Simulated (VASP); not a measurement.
# HgS (F-43m) in VASP: further runs

One crystal, HgS, is run at these levels: PBE, PW91, AM05; tasks: single point, relaxation of cell and atoms.

Program: VASP 6.6.1. These are calculated values, not measurements. Logs are shortened: lines on timing, memory, paths and dates and some standing lists are left out, and cuts for length are marked.

**1. The structure**

It takes space group F-43m (No. 216, cubic). Conventional cell: a = 5.852 Å, b = 5.852 Å, c = 5.852 Å, α = 90.00°, β = 90.00°, γ = 90.00°. Around Hg (site symmetry -43m) lie 4 S at 2.53 Å. S (site symmetry -43m) is surrounded by 4 Hg at 2.53 Å.

Measurements of this composition are mostly on another form, of space group No. 152.

**2. Single point, PBE**

Contents of INCAR:

```
SYSTEM = HgS
PREC = Accurate
ENCUT = 520
EDIFF = 1E-6
ISMEAR = 0
SIGMA = 0.011
LREAL = .FALSE.
LASPH = .TRUE.
NELM = 100
ALGO = Normal
ISIF = 2
LWAVE = .FALSE.
LCHARG = .TRUE.
GGA = PE
LELF = .TRUE.
LVHAR = .TRUE.
NBANDS = 16
```

Contents of KPOINTS:

```
regular mesh
0
G
  8 8 8
  0 0 0
```

Contents of POSCAR:

```
HgS
1.0
    0.0000000000      2.9258500000      2.9258500000
    2.9258500000      0.0000000000      2.9258500000
    2.9258500000      2.9258500000      0.0000000000
Hg S
1 1
Direct
    0.0000000000      0.0000000000      0.0000000000
    0.7500000000      0.7500000000      0.7500000000
```

Potentials or basis: VASP PAW PBE potentials, release 64 (Hg, S).

Started as:

```sh
$ cat potpaw_PBE.64/Hg/POTCAR potpaw_PBE.64/S/POTCAR > POTCAR
$ mpirun -np 1 vasp_std > vasp.out
```

OUTCAR:

```text
SYSTEM = HgS
   PREC = Accurate
   ENCUT = 520
   EDIFF = 1E-6
   ISMEAR = 0
   LREAL = .FALSE.
   LASPH = .TRUE.
   NELM = 100
   ISIF = 2
   GGA = PE

 ion  position               nearest neighbor table
   1  0.000  0.000  0.000-   2 2.53   2 2.53   2 2.53   2 2.53
   2  0.750  0.750  0.750-   1 2.53   1 2.53   1 2.53   1 2.53

  LATTYP: Found a face centered cubic cell.
 ALAT       =     5.8517000000

  Lattice vectors:

 A1 = (   0.0000000000,   2.9258500000,   2.9258500000)
 A2 = (   2.9258500000,   0.0000000000,   2.9258500000)
 A3 = (   2.9258500000,   2.9258500000,   0.0000000000)

Analysis of symmetry for initial positions (statically):
=====================================================================
 Subroutine PRICEL returns:
 Original cell was already a primitive cell.

 Routine SETGRP: Setting up the symmetry group for a
 face centered cubic supercell.

 Subroutine GETGRP returns: Found 24 space group operations
 (whereof 24 operations were pure point group operations)
 out of a pool of 48 trial point group operations.

The static configuration has the point symmetry T_d .

Analysis of symmetry for dynamics (positions and initial velocities):
=====================================================================
 Subroutine PRICEL returns:
 Original cell was already a primitive cell.

 Routine SETGRP: Setting up the symmetry group for a
 face centered cubic supercell.

 Subroutine GETGRP returns: Found 24 space group operations
 (whereof 24 operations were pure point group operations)
 out of a pool of 48 trial point group operations.

The dynamic configuration has the point symmetry T_d .

 Subroutine INISYM returns: Found 24 space group operations
 (whereof 24 operations are pure point group operations),
 and found     1 'primitive' translations

----------------------------------------------------------------------------------------

                                     Primitive cell

  volume of cell :      50.0941

  direct lattice vectors                    reciprocal lattice vectors
     0.000000000  2.925850000  2.925850000    -0.170890510  0.170890510  0.170890510
     2.925850000  0.000000000  2.925850000     0.170890510 -0.170890510  0.170890510
     2.925850000  2.925850000  0.000000000     0.170890510  0.170890510 -0.170890510

  length of vectors
     4.137776751  4.137776751  4.137776751     0.295991047  0.295991047  0.295991047

  position of ions in fractional coordinates (direct lattice)
     0.000000000  0.000000000  0.000000000
     0.750000000  0.750000000  0.750000000

  ion indices of the primitive-cell ions
   primitive index   ion index
                 1           1
                 2           2

----------------------------------------------------------------------------------------

 KPOINTS: regular mesh

Automatic generation of k-mesh.
 Grid dimensions read from file:
 generate k-points for:    8    8    8

 Generating k-lattice:

  Cartesian coordinates                     Fractional coordinates (reciprocal lattice)
    -0.021361314  0.021361314  0.021361314     0.125000000  0.000000000  0.000000000
     0.021361314 -0.021361314  0.021361314     0.000000000  0.125000000  0.000000000
     0.021361314  0.021361314 -0.021361314     0.000000000  0.000000000  0.125000000

  Length of vectors
     0.036998881  0.036998881  0.036998881

  Shift w.r.t. Gamma in fractional coordinates (k-lattice)
     0.000000000  0.000000000  0.000000000

 Subroutine IBZKPT returns following result:
 ===========================================

 Found     29 irreducible k-points:

 Following reciprocal coordinates:
            Coordinates               Weight
  0.000000  0.000000  0.000000      1.000000
  0.125000  0.000000  0.000000      8.000000
  0.250000  0.000000  0.000000      8.000000
  0.375000  0.000000  0.000000      8.000000
  0.500000  0.000000  0.000000      4.000000
  0.125000  0.125000  0.000000      6.000000
[... 16 lines left out ...]
  0.500000  0.250000  0.125000     48.000000
 -0.375000  0.250000  0.125000     24.000000
 [... further k-points ...]
   k-points           NKPTS =     29   k-points in BZ     NKDIM =     29   number of bands    NBANDS=     16
   number of dos      NEDOS =    301   number of ions     NIONS =      2
   total plane-waves  NPLWV =  32768
   dimension x,y,z NGX =    32 NGY =   32 NGZ =   32
   dimension x,y,z NGXF=    64 NGYF=   64 NGZF=   64
   ions per type =               1   1
   NGX,Y,Z   is equivalent  to a cutoff of  12.86, 12.86, 12.86 a.u.
   NGXF,Y,Z  is equivalent  to a cutoff of  25.71, 25.71, 25.71 a.u.
 SYSTEM =  HgS
   PREC   = accura    normal or accurate (medium, high low for compatibility)
   ISTART =      0    job   : 0-new  1-cont  2-samecut
   ICHARG =      2    charge: 1-file 2-atom 10-const
   ISPIN  =      1    spin polarized calculation?
   LNONCOLLINEAR =      F non collinear calculations
   LSORBIT =      F    spin-orbit coupling
   LASPH  =      T    aspherical Exc in radial PAW
   ENCUT  =  520.0 eV  38.22 Ry    6.18 a.u.   7.69  7.69  7.69*2*pi/ulx,y,z
   NELM   =    100;   NELMIN=  2; NELMDL= -5     # of ELM steps
   EDIFF  = 0.1E-05   stopping-criterion for ELM
   LREAL  =      F    real-space projection
   EDIFFG = 0.1E-04   stopping-criterion for IOM
   NSW    =      0    number of steps for IOM
   IBRION =     -1    ionic relax: 0-MD 1-quasi-New 2-CG
   NFREE  =      0    steps in history (QN), initial steepest desc. (CG)
   ISIF   =      2    stress and relaxation
   ISYM   =      2    0-nonsym 1-usesym 2-fastsym
   POTIM  = 0.5000    time-step for ionic-motion
   TEBEG  =    0.0;   TEEND  =   0.0 temperature during run
   PSTRESS=    0.0 pullay stress
   NELECT =      18.0000    total number of electrons
   NUPDOWN=      -1.0000    fix difference up-down
   EMIN   =  10.00;   EMAX   =-10.00  energy-range for DOS
   EFERMI =   0.00;   METHOD = LEGACY
   ISMEAR =     0;   SIGMA  =   0.01  broadening in eV -4-tet -1-fermi 0-gaus
   EFERMI_NEDOS =   21; number of points for ismear=-14 and -15
   IALGO  =     38    algorithm
   IMIX   =      4    mixing-type and parameters
     AMIX     =   0.40;   BMIX     =  1.00
     AMIX_MAG =   1.60;   BMIX_MAG =  1.00
  volume/ion in A,a.u.               =      25.05       169.03
  Fermi-wavevector in a.u.,A,eV,Ry     =   1.163868  2.199391 18.430288  1.354588
  Thomas-Fermi vector in A             =   2.300412
   LORBIT       =      0    0 simple, 1 ext, 2 COOP (PROOUT), +10 PAW based schemes
   GGA     = PE    functional components
   LHFCALC =     F    Hartree Fock is set to
   AEXX    =    0.0000 exact exchange contribution
   IVDW    =     0    specifies the selected vdW correction
   LEPSILON=     F    determine dielectric tensor
   LRPA    =     F    only Hartree local field effects (RPA)
 non-spin polarized calculation
 Gauss-broadening in eV      SIGMA  =   0.01
  energy-cutoff  :      520.00
  volume of cell :       50.09
 maximum number of plane-waves:      1365
   NGX = 15   NGY = 15   NGZ = 15

 number of electron      17.9999999 magnetization

 Free energy of the ion-electron system (eV)
  ---------------------------------------------------
  ext. energy  EPLUGINS =         0.00000000
  ---------------------------------------------------
  free energy    TOTEN  =        -4.50126532 eV

  energy without entropy =       -4.50123218  energy(sigma->0) =       -4.50124875

 E-fermi :   2.1426     XC(G=0):  -9.2968

 val. band max:        2.1392415535   @ k =   0.0000   0.0000   0.0000
 cond. band min:       2.9422998820   @ k =   0.1250   0.0000   0.0000
 fundamental gap:      0.8030583285
 Fermi energy:         2.1425917218

 k-point     1 :       0.0000    0.0000    0.0000
  band No.  band energies     occupation
      1     -11.1496      2.00000
      2      -4.9672      2.00000
      3      -4.9672      2.00000
      4      -4.9672      2.00000
      5      -4.0537      2.00000
      6      -4.0537      2.00000
[... 8 lines left out ...]
     15      13.7203      0.00000
     16      13.7203      0.00000

 k-point     2 :       0.1250    0.0000    0.0000
  band No.  band energies     occupation
      1     -11.0737      2.00000
      2      -4.9407      2.00000
      3      -4.9301      2.00000
      4      -4.9301      2.00000
      5      -4.0564      2.00000
      6      -4.0564      2.00000
[... 8 lines left out ...]
     15      13.1044      0.00000
     16      13.1044      0.00000

 k-point     3 :       0.2500    0.0000    0.0000
  band No.  band energies     occupation
      1     -10.8852      2.00000
      2      -4.8479      2.00000
      3      -4.8479      2.00000
      4      -4.7903      2.00000
      5      -4.0474      2.00000
      6      -4.0474      2.00000
[... 8 lines left out ...]
     15      12.8033      0.00000
     16      12.8572      0.00000

 k-point     4 :       0.3750    0.0000    0.0000
  band No.  band energies     occupation
      1     -10.6900      2.00000
      2      -4.7822      2.00000
      3      -4.7822      2.00000
      4      -4.3613      2.00000
      5      -4.0094      2.00000
      6      -4.0094      2.00000
[... 8 lines left out ...]
     15      13.4607      0.00000
     16      13.4607      0.00000

 k-point     5 :       0.5000    0.0000    0.0000
  band No.  band energies     occupation
      1     -10.6073      2.00000
      2      -4.7613      2.00000
      3      -4.7613      2.00000
      4      -3.9829      2.00000
      5      -3.9829      2.00000
      6      -3.6470      2.00000
[... 8 lines left out ...]
     15      14.2721      0.00000
     16      14.2721      0.00000

 k-point     6 :       0.1250    0.1250    0.0000
  band No.  band energies     occupation
      1     -11.0483      2.00000
      2      -4.9764      2.00000
      3      -4.8947      2.00000
      4      -4.8947      2.00000
      5      -4.0859      2.00000
      6      -4.0308      2.00000
[... 8 lines left out ...]
     15      13.5571      0.00000
     16      13.7188      0.00000

 k-point     7 :       0.2500    0.1250    0.0000
  band No.  band energies     occupation
      1     -10.8970      2.00000
      2      -4.9262      2.00000
      3      -4.8059      2.00000
      4      -4.7897      2.00000
      5      -4.0998      2.00000
      6      -4.0084      2.00000
[... 8 lines left out ...]
     15      13.4999      0.00000
     16      14.2397      0.00000

 k-point     8 :       0.3750    0.1250    0.0000
  band No.  band energies     occupation
      1     -10.7031      2.00000
      2      -4.8091      2.00000
      3      -4.7284      2.00000
      4      -4.5331      2.00000
      5      -4.0446      2.00000
      6      -3.9804      2.00000
[... 8 lines left out ...]
     15      13.8067      0.00000
     16      13.8413      0.00000

 k-point     9 :       0.5000    0.1250    0.0000
  band No.  band energies     occupation
      1     -10.5820      2.00000
      2      -4.7545      2.00000
      3      -4.7027      2.00000
      4      -4.1202      2.00000
      5      -3.9772      2.00000
      6      -3.7568      2.00000
[... 8 lines left out ...]
     15      14.0285      0.00000
     16      14.2996      0.00000
[... 172 lines left out ...]
 k-point    19 :       0.5000    0.3750    0.0000
  band No.  band energies     occupation
      1     -10.4540      2.00000
      2      -4.7908      2.00000
      3      -4.3984      2.00000
      4      -4.3699      2.00000
      5      -3.9202      2.00000
      6      -3.6842      2.00000
[... 8 lines left out ...]
     15      14.1904      0.00000
     16      15.4164      0.00000

 k-point    20 :      -0.3750    0.3750    0.0000
  band No.  band energies     occupation
      1     -10.4430      2.00000
      2      -4.7166      2.00000
      3      -4.4512      2.00000
      4      -4.2549      2.00000
      5      -3.9753      2.00000
      6      -3.4140      2.00000
[... 8 lines left out ...]
     15      13.9432      0.00000
     16      15.8231      0.00000

 k-point    21 :       0.5000    0.5000    0.0000
  band No.  band energies     occupation
      1     -10.4262      2.00000
      2      -4.8330      2.00000
      3      -4.3350      2.00000
      4      -4.3350      2.00000
      5      -3.8941      2.00000
      6      -3.6226      2.00000
[... 8 lines left out ...]
     15      13.7225      0.00000
     16      15.2425      0.00000

 k-point    22 :       0.3750    0.2500    0.1250
  band No.  band energies     occupation
      1     -10.7424      2.00000
      2      -4.8487      2.00000
      3      -4.7175      2.00000
      4      -4.6457      2.00000
      5      -4.0943      2.00000
      6      -3.9720      2.00000
[... 8 lines left out ...]
     15      13.8658      0.00000
     16      15.3716      0.00000

 k-point    23 :       0.5000    0.2500    0.1250
  band No.  band energies     occupation
      1     -10.5846      2.00000
      2      -4.7308      2.00000
      3      -4.6604      2.00000
      4      -4.3606      2.00000
      5      -4.0091      2.00000
      6      -3.9109      2.00000
[... 8 lines left out ...]
     15      14.5422      0.00000
     16      14.7825      0.00000

 k-point    24 :      -0.3750    0.2500    0.1250
  band No.  band energies     occupation
      1     -10.5185      2.00000
      2      -4.7066      2.00000
      3      -4.6283      2.00000
      4      -4.1303      2.00000
      5      -4.0245      2.00000
      6      -3.5995      2.00000
[... 8 lines left out ...]
     15      14.0793      0.00000
     16      14.8411      0.00000

 [... further k-points ...]

------------------------ aborting loop because EDIFF is reached ----------------------------------------

  FORCE on cell =-STRESS in cart. coord.  units (eV):
  Direction    XX          YY          ZZ          XY          YZ          ZX
  --------------------------------------------------------------------------------------
  -------------------------------------------------------------------------------------
  Total        1.4301907      1.4301907      1.4301907      0.0000000      0.0000000      0.0000000
  in kB       45.7423396     45.7423396     45.7423396      0.0000000      0.0000000      0.0000000
  external PRESSURE =      45.7423396 kB  Pullay stress =       0.0000000 kB

 VOLUME and BASIS-vectors are now :
 -----------------------------------------------------------------------------
  energy-cutoff  :      520.00
  volume of cell :       50.09
      direct lattice vectors                 reciprocal lattice vectors
     0.000000000  2.925850000  2.925850000    -0.170890510  0.170890510  0.170890510
     2.925850000  0.000000000  2.925850000     0.170890510 -0.170890510  0.170890510
     2.925850000  2.925850000  0.000000000     0.170890510  0.170890510 -0.170890510

 POSITION                                       TOTAL-FORCE (eV/Angst)
 -----------------------------------------------------------------------------------
      0.00000      0.00000      0.00000        -0.000000     -0.000000     -0.000000
      4.38877      4.38877      4.38877         0.000000      0.000000      0.000000
 -----------------------------------------------------------------------------------
    total drift:                                0.000000      0.000000      0.000000

  FREE ENERGIE OF THE ION-ELECTRON SYSTEM (eV)
  ---------------------------------------------------
  free  energy   TOTEN  =        -4.5012653208 eV

  energy  without entropy=       -4.5012321785  energy(sigma->0) =       -4.50124875
```

It took 14 s on 1 thread of Intel Xeon Platinum 8488C (Sapphire Rapids), shared host; peak memory 0.18 GiB.

Results:

```
Free energy            : -4.5013 eV
Pressure               : 4.6 GPa
Band gap on the k mesh : none (metal or under the smearing width)
```

Levels at points of the mesh, in eV from the Fermi level:
| k point | band 7 | band 8 | band 9 | band 10 | band 11 | band 12 |
| --- | --- | --- | --- | --- | --- | --- |
| (0.00, 0.00, 0.00) | -0.45 | 0.00 | 0.00 | 0.00 | 6.02 | 6.02 |
| (0.50, 0.00, 0.00) | -5.53 | -0.98 | -0.98 | 1.60 | 6.76 | 6.76 |
| (0.50, 0.50, 0.00) | -4.87 | -2.34 | -2.34 | 3.22 | 3.43 | 8.56 |

**3. Relaxation of cell and atoms, PW91**

Contents of INCAR:

```
SYSTEM = HgS
  PREC = Accurate
  ENCUT = 600
  EDIFF = 1E-6
  ISMEAR = -1
  SIGMA = 0.05
  LREAL = .FALSE.
  LASPH = .TRUE.
  NELM = 60
  ALGO = Normal
  ISIF = 3
  LWAVE = .FALSE.
  LCHARG = .FALSE.
  GGA = 91
  IBRION = 2
  NSW = 60
  EDIFFG = -0.01
```

Contents of KPOINTS:

```
Automatic mesh
0
G
  8 8 8
  0 0 0
```

POSCAR is that of step 2.

Potentials or basis: VASP PAW PBE potentials, release 64 (Hg, S).

Started as:

```sh
$ cat potpaw_PBE.64/Hg/POTCAR potpaw_PBE.64/S/POTCAR > POTCAR
$ mpirun -np 1 vasp_std > vasp.out
```

It took 38 s on 1 thread of Intel Xeon Platinum 8488C (Sapphire Rapids), shared host; peak memory 0.22 GiB.

Results (log left out):

- Free energy: -4.6132 eV
- Relaxed volume: 27.05 Å³/atom
- Relaxed cell: a = 4.245 Å, b = 4.245 Å, c = 4.245 Å, α = 60.00°, β = 60.00°, γ = 60.00°
- Space group after relaxing (to 0.05 Å): F-43m (No. 216)
- Energy gained by relaxing: 28.0 meV/atom
- Ionic steps: 3
- Pressure after relaxing: 0.0 GPa
- Band gap on the k mesh: none (metal or under the smearing width)

The path:
```
step  energy change (eV)  largest force (eV/Å)  pressure (GPa)  volume (Å³)
   1              0.0000                0.0000            4.87        50.09
   2             -0.0481                0.0000           -1.45        55.82
   3             -0.0560                0.0000            0.03        54.10
```

Final structure:
```
CELL_PARAMETERS angstrom
0.00000 3.00177 3.00177
3.00177 0.00000 3.00177
3.00177 3.00177 0.00000
ATOMIC_POSITIONS crystal
Hg 0.00000 0.00000 0.00000
S 0.75000 0.75000 0.75000
```

Levels at points of the mesh, in eV from the Fermi level:
| k point | band 6 | band 7 | band 8 | band 9 | band 10 | band 11 | band 12 | band 13 |
| --- | --- | --- | --- | --- | --- | --- | --- | --- |
| (0.00, 0.00, 0.00) | -5.96 | -0.62 | -0.07 | -0.07 | -0.07 | 6.06 | 6.06 | 6.06 |
| (0.50, 0.00, 0.00) | -5.62 | -5.05 | -0.91 | -0.91 | 1.50 | 6.69 | 6.74 | 6.74 |
| (0.50, 0.50, 0.00) | -5.59 | -4.59 | -2.09 | -2.09 | 3.05 | 3.50 | 8.35 | 9.81 |

Caveat: the PAW data sets were made with another functional, which shifts forces and pressure a little.

**4. Relaxation of cell and atoms, AM05**

Contents of INCAR:

```
SYSTEM = HgS
PREC = Accurate
ENCUT = 600
EDIFF = 1E-7
ISMEAR = -1
SIGMA = 0.05
LREAL = .False.
LASPH = .True.
NELM = 80
ALGO = Normal
ISIF = 3
LWAVE = .False.
LCHARG = .False.
GGA = AM
IBRION = 2
NSW = 60
EDIFFG = -0.01
```

Contents of KPOINTS:

```
Automatic mesh
0
Gamma
  8 8 8
  0 0 0
```

POSCAR is that of step 3.

Started as:

```sh
$ cat potpaw_PBE.64/Hg/POTCAR potpaw_PBE.64/S/POTCAR > POTCAR
$ mpirun -np 1 vasp_std > vasp.out
```

It took 49 s on 1 thread of Intel Xeon Platinum 8488C (Sapphire Rapids), shared host; peak memory 0.22 GiB.

It converged, with:

```
Free energy                            : -4.7810 eV
Relaxed volume                         : 25.77 Å³/atom
Relaxed cell                           : a = 4.177 Å, b = 4.177 Å, c = 4.177 Å, α = 60.00°, β = 60.00°, γ = 60.00°
Space group after relaxing (to 0.05 Å) : F-43m (No. 216)
Energy gained by relaxing              : 3.8 meV/atom
Ionic steps                            : 3
Pressure after relaxing                : 0.0 GPa
Band gap on the k mesh                 : none (metal or under the smearing width)
```

Step by step:
| step | energy change (eV) | largest force (eV/Å) | pressure (GPa) | volume (Å³) |
| --- | --- | --- | --- | --- |
| 1 | 0.0000 | 0.0000 | 1.74 | 50.09 |
| 2 | -0.0066 | 0.0000 | -0.59 | 52.09 |
| 3 | -0.0076 | 0.0000 | 0.00 | 51.54 |

Final structure:
```xyz
2
Lattice="0.0000 2.9537 2.9537 2.9537 0.0000 2.9537 2.9537 2.9537 0.0000" Properties=species:S:1:pos:R:3 pbc="T T T"
Hg    0.0000    0.0000    0.0000
S     4.4306    4.4306    4.4306
```

Levels at points of the mesh, in eV from the Fermi level:
| k point | band 5 | band 6 | band 7 | band 8 | band 9 | band 10 | band 11 | band 12 | band 13 |
| --- | --- | --- | --- | --- | --- | --- | --- | --- | --- |
| (0.00, 0.00, 0.00) | -6.16 | -6.16 | -0.56 | -0.06 | -0.06 | -0.06 | 5.96 | 5.96 | 5.96 |
| (0.50, 0.00, 0.00) | -6.10 | -5.78 | -5.42 | -0.99 | -0.99 | 1.50 | 6.69 | 6.69 | 6.85 |
| (0.50, 0.50, 0.00) | -6.01 | -5.74 | -4.85 | -2.29 | -2.29 | 3.10 | 3.43 | 8.49 | 10.04 |

Caveat: the PAW data sets were made with another functional, which shifts forces and pressure a little. Zero-point motion and thermal expansion aren't in these numbers.

(Part 1 of 2 ends here.)
